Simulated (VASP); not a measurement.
# YN: single point with PBE

The system is YN.

```
Y N
1.0
    -0.77098    2.12019    2.12019
     2.12019   -0.77098    2.12019
     2.12019    2.12019   -0.77098
Y N
1 1
Direct
  0.00000 0.00000 0.00000
  0.50000 0.50000 0.50000
```

```
Program                : VASP 6.6.1
Task                   : single point
Functional             : PBE
Potentials or basis    : VASP PAW PBE potentials, release 64 (Y_sv, N)
Cutoff                 : 520 eV
k mesh                 : 14 × 14 × 14
Occupations            : gaussian, width 0.03 eV
Spin                   : no spin polarisation
Dipole correction      : no
Further INCAR settings : ALGO = Fast; EDIFF = 1e-06; NBANDS = 15
```

The pressure is -6.9 GPa and the band gap on the k mesh is none (metal or under the smearing width).

Stress tensor (GPa, compression positive):
```
-6.89  7.48  7.48
 7.48 -6.89  7.48
 7.48  7.48 -6.89
```

Levels at points of the mesh, in eV from the Fermi level:
| k point | band 5 | band 6 | band 7 | band 8 | band 9 | band 10 | band 11 | band 12 |
| --- | --- | --- | --- | --- | --- | --- | --- | --- |
| (0.00, 0.00, 0.00) | -13.49 | -0.24 | -0.24 | -0.22 | -0.22 | 0.05 | 3.24 | 5.95 |
| (0.50, 0.00, 0.00) | -11.95 | -4.73 | -2.13 | -0.68 | 1.26 | 4.24 | 6.82 | 7.56 |
| (0.50, 0.50, 0.00) | -12.56 | -2.40 | -1.87 | 0.14 | 0.23 | 3.00 | 4.36 | 4.73 |
| (0.50, 0.50, 0.50) | -11.53 | -4.57 | -4.24 | -4.24 | 5.89 | 7.76 | 7.96 | 7.96 |

Wall time 75 s on 1 thread of AMD EPYC 9R45 (Zen 5), with other jobs on the host, peak memory 0.23 GiB.
